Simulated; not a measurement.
## Se: the change of energy above lowest point with volume scale

All results are calculated. Free energy against uniform scaling of the volume at fixed shape and fractions; periodic cell, basis, potentials, k mesh and filling as listed.

The cell before it is scaled or strained (space group Im-3m, No. 229):
```
Se
1.0
     -1.4038     1.4038     1.4038
      1.4038    -1.4038     1.4038
      1.4038     1.4038    -1.4038
Se
1
Direct
  0.00000 0.00000 0.00000
```

Settings of every row: functional PBE; dispersion none; potentials PAW; wave cutoff 510 eV; density cutoff 2040 eV; k mesh 11x11x11; k shift 0x0x0; occupations fermi dirac; smearing width 0.1 eV; spin none.

Limits: coarse k mesh, up to 40 meV an atom off; minimum outside the range.

```
row  volume scale  V (Å³/atom)  energy above lowest point (meV/atom)
  1          0.88        9.738                                  2912
  2          0.92        10.18                                  2222
  3          0.96       10.623                                1631.6
  4             1       11.066                                1125.2
  5          1.04       11.508                                 691.1
  6          1.08       11.951                                     ?
  7          1.12       12.393                                     0
```

Question: what energy above lowest point should row 6 give?

Worked fit of energy above lowest point. Take u = (V_r/V)^(2/3) − 1 with V_r = 10.845 Å³ an atom, which is twice the finite (Eulerian) strain; such expansions in the strain, on which the Birch-Murnaghan equation of state is built, carry the rest volume and the bulk modulus. The shown rows have u = 0.07442, 0.04309, 0.01388, -0.01336, -0.03879, -0.08511. Least squares give energy above lowest point = 1367.79 + 18567.8 × u + 29316 × u² meV/atom; a straight line predicts inner rows, each left out in turn, worse (root mean square 73 against 0.59 meV/atom). The rows lie off it by 0.0, -0.3, 0.4, 0.2, -0.6, 0.2 (root mean square 0.34 meV/atom). The withheld row has u = -0.06269, so the fit gives 1367.79 + 18567.8 × (-0.06269) + 29316 × (-0.06269)² = 319.0 meV/atom.

The calculation gave 319.1 meV/atom. The fit lies 0.1 meV/atom (0.0034 % of the column's range) below it, one unit of the last digit.

Time and hardware: 7 timed runs behind this needed 0.53 to 0.76 s of wall time each (median 0.75 s), on one thread of AMD EPYC 7R13 (Zen 3). The hosts were shared, so the times are rough. The program was a development build.
